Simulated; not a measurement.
## ZnNi under pressure: fit and missing row

ZnNi, P4/mmm, a = 2.713 Å, c = 3.280 Å. The structure is a COD entry; whether it is the stable form wasn't checked. The program: PBE, PAW, 420 eV, Γ-centred 16×16×14 mesh on 2 atoms, Gaussian smearing 0.10 eV; no spin polarisation. Cell and atoms are relaxed at each pressure, and no other structure is tried, so the rows at high pressure may lie past a change of phase.

| V (Å³/atom) | P (GPa) |
| --- | --- |
| ? | 40.00 |
| 10.871 | 20.00 |
| 11.385 | 9.99 |
| 11.697 | 5.05 |
| 11.916 | 2.00 |
| 12.073 | 0.00 |
| 12.244 | -1.99 |

Problem. Take V0 = 12.073 Å³/atom, fit the third-order Birch–Murnaghan form to the other rows, and predict the missing volume.

Solution. With the Eulerian strain f = ½[(V0/V)^(2/3) − 1] and y = P/[3f(1 + 2f)^(5/2)], the form is the line y = B0 + 1.5 B0 (B0′ − 4) f. Rows (f, y): 0.03621, 154.6; 0.01995, 151.4; 0.01066, 149.8; 0.00438, 148.9; -0.00467, 145.4. Means f = 0.01331, y = 150.02; Σ(Δf)² = 0.0009785, ΣΔfΔy = 0.2077; the slope is their ratio. y = 147.2 + 212.3 f GPa, so B0 = 147.2 GPa and B0′ = 4 + 2 × (212.3)/(3 × 147.2) = 4.96. P = 40.00 GPa is met at f = 0.06206 (y = 160.38), so V = V0 (1 + 2f)^(−3/2) = 10.130 Å³/atom. The run gave 10.120 Å³/atom, so the fit is 0.010 Å³/atom too high, 0.47 % of the span of the series, against an rms of 0.0010 Å³/atom on the fitted rows. The row lies outside the fitted range. A fourth-order term fitted to the same rows gives P = 39.29 GPa at this row's volume (the line 40.32, the run 40.00), no gain.

Time and hardware: 7 of the runs behind this (inputs of 2 atoms) needed 26 to 56 s of wall time each (median 34 s), on 1 to 2 threads of Arm Neoverse N1 (where recorded). Of these: PBE cell relaxation, 56 s on 2 threads. Launch command of the longest: `dft run input.yaml --threads 2 --pin off --max-ram 5120MiB --backend cpu --events-out ev --progress --plain --runs-dir out`. Some hosts were shared, so the times are rough. The program was a development build.
